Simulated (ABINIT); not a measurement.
# CaF2 (Fluorite) in ABINIT: convergence with pawecutdg

Input of the first run (pawecutdg 23 Ha); the others differ in this setting and in those tied to it:

The input run.abi:

```
# Pseudopotentials
pp_dirpath "./"
pseudos "Ca.GGA_PBE-JTH.xml, F.GGA_PBE-JTH.xml"

# Structure
acell 7.2985328152 7.2985328152 7.2985328152
rprim
     0.0000000000     0.7071067812     0.7071067812
     0.7071067812     0.0000000000     0.7071067812
     0.7071067812     0.7071067812     0.0000000000
ntypat 2
znucl 20 9
natom 3
typat 1 2 2
xred
     0.0000000000     0.0000000000     0.0000000000
     0.7500000000     0.7500000000     0.7500000000
     0.2500000000     0.2500000000     0.2500000000

# Plane-wave basis
ecut 23.0
pawecutdg 23.0
pawxcdev 0

# k points
kptopt 1
ngkpt 8 8 8
nshiftk 1
shiftk 0.0 0.0 0.0

# Exchange and correlation
ixc 11

# Bands and occupations
nband 16
occopt 4
tsmear 0.00367493

# SCF cycle
nstep 100
tolvrs 1.0e-9

# Output
iomode 3
prtwf 0
prtden 0
prteig 0
prtebands 0
enunit 2
```

Potentials or basis: JTH PAW PBE v2.0.

The run is started by

```console
$ abinit run.abi > log 2>&1
```

Hardware: 1 thread of Arm Neoverse V1, on a shared host.

Problem. The values tried are 23 Ha, 27.6, 34.5, 41.4, 50.6, 62.1, 75.9, loosest first. From which on does the pressure stay within 0.1 GPa of the tightest run that finished?

Solution. From 27.6 on.

```tsv
pawecutdg	energy less the tightest run (meV/atom)	pressure (GPa)	SCF cycles	CPU time (s)	peak memory (GiB)
23 Ha	0.11	2.14	10	21	0.11
27.6	-0.36	2.00	10	21	0.11
34.5	-0.19	1.99	10	21	0.11
41.4	0.00	1.95	10	21	0.11
50.6	0.12	1.97	11	23	0.12
62.1	0.11	1.98	11	23	0.13
75.9	0.00	1.98	11	23	0.15
```

Against the tightest run, the energy stays within 1 meV/atom from 23 Ha on. The tightest run that finished is the yardstick and may itself not be fully converged.
